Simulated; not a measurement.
**BN: the effect of functional**

The system is BN.

```
CELL_PARAMETERS angstrom
2.51942 0.00000 0.00000
-1.25971 2.18188 0.00000
0.00000 0.00000 4.16973
ATOMIC_POSITIONS crystal
N 0.33333 0.66667 0.12528
N 0.66667 0.33333 0.62528
B 0.33333 0.66667 0.49972
B 0.66667 0.33333 0.99972
```

Measurements of this composition are mostly on another form, of space group No. 194.

The cell isn't the ideal one: volume scaled by 0.96.

Alike in all runs:

* Program: an electronic-structure code
* Task: single point
* Potentials or basis: all-electron LAPW, scalar-relativistic
* Basis error allowed: 0.002 eV/atom
* k mesh: 12 × 12 × 6
* Occupations: fermi-dirac, width 0.05 eV
* Spin: no spin polarisation

**Question.** One run gave: gap on the mesh 4.91 eV; pressure 10.2 GPa; largest force 0.02 eV/Å. Which functional did it use?
A. r2SCAN
B. PBEsol
C. LDA

**Answer.** B.

| functional | cutoff | gap on the mesh (eV) | pressure (GPa) | largest force (eV/Å) |
| --- | --- | --- | --- | --- |
| LDA | 423 eV (chosen from the basis error) | 4.91 | 1.9 | 0.01 |
| PBEsol | 420 eV (chosen from the basis error) | 4.91 | 10.2 | 0.02 |
| r2SCAN | 420 eV (chosen from the basis error) | 5.68 | 11.8 | 0.01 |

A k mesh can miss the band edges.

Wall times with 4 atoms in the input: LDA single point, 13 s; PBEsol single point, 13 s; r2SCAN single point, 14 s. They ran on 2 threads of Arm Neoverse V1. This isn't a like-for-like benchmark. The hosts were shared, so the times are rough. The program was a development build.
